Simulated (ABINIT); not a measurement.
CSO:

```
S O C
1.0
     2.60072   -3.62786    0.00000
     2.60072    3.62786    0.00000
    -0.93099    0.00000    4.14162
S O C
1 1 1
Direct
  0.31168 0.31168 0.99850
  0.78374 0.78374 0.43643
  0.58039 0.58039 0.24835
```

The cell comes from a database or a generator and needn't be the stable form of this composition.

Base run:

* Program: ABINIT 10.8.3 (patched build)
* Functional: PBEsol
* Potentials or basis: PseudoDojo NC SR PBEsol v0.4.1 standard
* Cutoff: 1143 eV
* k mesh: 7 × 7 × 7
* Occupations: fermi-dirac, width 0.05 eV
* Spin: no spin polarisation

Its results: band gap on the k mesh 4.90 eV, indirect (least direct gap 4.98 eV); pressure -0.7 GPa; largest force 1.077 eV/Å.

The run is repeated on the same cell with these changes: functional from PBEsol to LDA; potentials or basis from PseudoDojo NC SR PBEsol v0.4.1 standard to JTH PAW LDA v2.0; cutoff from 1143 eV to 626 eV. What comes out?

Band gap on the k mesh 4.76 eV, indirect (least direct gap 4.84 eV); pressure -2.3 GPa; largest force 1.331 eV/Å.

Caveats: forces of over 1 eV/Å show positions far from the minimum, so gaps and moduli don't describe the material at rest; an odd mesh through Γ misses points on the zone boundary, where band edges often lie (some runs); the atomic spheres overlap (some runs).

Not every run made on this cell is shown here.

Wall times with 3 atoms in the input: LDA band structure, 47 s on 4 MPI ranks of Intel Xeon Platinum 8488C (Sapphire Rapids); PBEsol single point, 76 s on 4 MPI ranks of Arm Neoverse V2. Launch command: `mpirun --bind-to none -np 4 abinit run.abi > log 2>&1`. The times give a sense of scale, and aren't a controlled comparison. The hosts were shared with other jobs.
